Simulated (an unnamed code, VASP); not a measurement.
## Fe: VASP beside the unnamed code

File INCAR:

```
PREC = Accurate
ENCUT = 520
EDIFF = 1E-6
ISMEAR = -1
SIGMA = 0.08
LREAL = F
LASPH = T
NELM = 60
ALGO = Normal
ISIF = 2
LWAVE = F
LCHARG = F
GGA = PE
NBANDS = 15
```

File KPOINTS:

```
regular mesh
0
Gamma
  17 17 10
```

POSCAR

```
Fe
1.0
    2.4422445470      0.0000000000      0.0000000000
   -1.2211222735      2.1150458200      0.0000000000
    0.0000000000      0.0000000000      3.8546984657
Fe
2
Direct
    0.3333333333      0.6666666667      0.2500000000
    0.6666666667      0.3333333333      0.7500000000
```

Input for the unnamed code:

```yaml
crystal:
  lattice:
    - [2.442244547, 0.0, 0.0]
    - [-1.2211222735, 2.11504582, 0.0]
    - [0.0, 0.0, 3.8546984657]
  atoms:
    - { symbol: Fe, position: [0.3333333333, 0.6666666667, 0.25] }
    - { symbol: Fe, position: [0.6666666667, 0.3333333333, 0.75] }
kpoints:
  mp_grid: { grid: [17, 17, 10] }
  band_path:
    path:
      - [0.0, 0.0, 0.0]
      - [0.5, 0.0, 0.0]
      - [0.3333333333, 0.3333333333, 0.0]
      - [0.0, 0.0, 0.0]
      - [0.0, 0.0, 0.5]
      - [0.5, 0.0, 0.5]
      - [0.3333333333, 0.3333333333, 0.5]
      - [0.0, 0.0, 0.5]
      - [0.5, 0.0, 0.5]
    npoints: 5
scf:
  occupations: { method: fermi_dirac, width: 0.08 }
hamiltonian:
  xc: pbe
  pseudopotentials: { kind: all_electron, lapw: { basis_error: 0.00025 } }
output:
  forces: true
  stress: true
  eigenvalues: true
```

Change from the starting cell: volume scaled by 1.01.

Alike in both runs: task single point; functional PBE; k mesh 17 × 17 × 10; occupations fermi-dirac, width 0.08 eV; no spin polarisation.

|  | VASP | unnamed code |
| --- | --- | --- |
| version | VASP 6.6.1 | unnamed code |
| potentials or method | VASP PAW PBE potentials, release 64 (Fe) | all-electron LAPW, scalar-relativistic |
| plane-wave cutoff (eV) | 520 | see its input |

The unnamed code gave:

```
pressure (GPa)                                  : 7.5
largest component of the traceless stress (GPa) : 0.78
```

**Question.** Estimate VASP's values.

**Answer.** Pressure (GPa): 6.9; largest component of the traceless stress (GPa): 0.66.

The unnamed code ran all-electron here, so the differences hold the error of VASP's frozen core and of both bases.

Caveats: the run has no spin polarisation. Spin polarisation is off, so any magnetic state and its effect on volume and gap are missing.

Run times:

|  | VASP | unnamed code |
| --- | --- | --- |
| wall time | not given | 58 s |
| run on | 1 core | 1 thread |
| processor | Intel Xeon Platinum 8488C (Sapphire Rapids) | Arm Neoverse V1 |
| launch command | `mpirun -np 1 vasp_std > vasp.out` | `dft run input.yaml --threads 1 --pin off --max-ram 3072MiB --backend cpu --events-out ev --progress --plain --runs-dir out` |

Each run was timed once on a host shared with other jobs, which can slow it. A run may also have computed things that aren't shown. The unnamed code was a development build. These times show the scale of the cost.
